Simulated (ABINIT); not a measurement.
Runs of ABINIT 10.8.3 (patched build) on InP. Symmetry: P6_3mc, No. 186, hexagonal system. Conventional cell: a = 4.168 Å, b = 4.168 Å, c = 6.840 Å, α = 90.00°, β = 90.00°, γ = 120.00°. Around In (site symmetry 3m) lie 4 P at 2.55 to 2.56 Å. P (site symmetry 3m) is surrounded by 4 In at 2.55 to 2.56 Å. Measurements of this composition are mostly on another form, of space group No. 216.

```csv
task,level,potentials or basis,k mesh,cutoff (eV),fine-grid cutoff,mesh quality,gap on the mesh (eV),pressure (GPa),largest force (eV/Å)
band structure,HCTH407,JTH PAW PBE v2.0,7 × 7 × 4,599,1197.3 eV,not flagged,0.95,(b),-
band structure,SOGGA,JTH PAW PBE v2.0,7 × 7 × 4,599,1197.3 eV,not flagged,(a),(c),-
single point,LDA,JTH PAW LDA v2.0,6 × 6 × 3,544,1088.46 eV,not flagged,0.40,-,-
single point,PBEsol,JTH PAW PBE v2.0,3 × 3 × 2,599,1197.3 eV,coarse,0.52,-0.5,0.06
single point,LDA,JTH PAW LDA v2.0,3 × 3 × 2,544,1088.46 eV,coarse,0.37,-,0.06
band structure,AM05,JTH PAW PBE v2.0,7 × 7 × 4,599,1197.3 eV,not flagged,0.63,-0.6,0.01
single point,r2SCAN,JTH PAW PBE v2.0,3 × 3 × 2,707,1306.15 eV,coarse,1.06,0.2,0.07
single point,LDA,JTH PAW LDA v2.0,4 × 4 × 2,544,1088.46 eV,coarse,0.39,-,0.02
```

Alike in all rows: no spin polarisation; cell as given; smearing fermi-dirac 0.05 eV.

Fill in the values left out.

(a) 0.59; (b) 2.5; (c) -1.6.

Caveats: some runs use coarse meshes; spin-orbit coupling is left out, which moves the levels of the heavy elements; the PAW data sets were made with another functional, which shifts forces and pressure a little (some runs).

A k mesh can miss the band edges, and the runs leave out spin-orbit coupling on In.

Runs at the PBE level aren't shown here.

Wall time of the runs with 4 atoms in the input: LDA single point (3 runs), 13 to 29 s each; PBEsol single point, 29 s; r2SCAN single point, 77 s; AM05 band structure, 2.9 min; SOGGA band structure, 3.4 min; HCTH407 band structure, 4.2 min. They ran on one thread of Arm Neoverse V1. Launch command: `abinit run.abi > log 2>&1`. The times give a sense of scale, and aren't a controlled comparison. The hosts were shared with other jobs, which can slow a run.
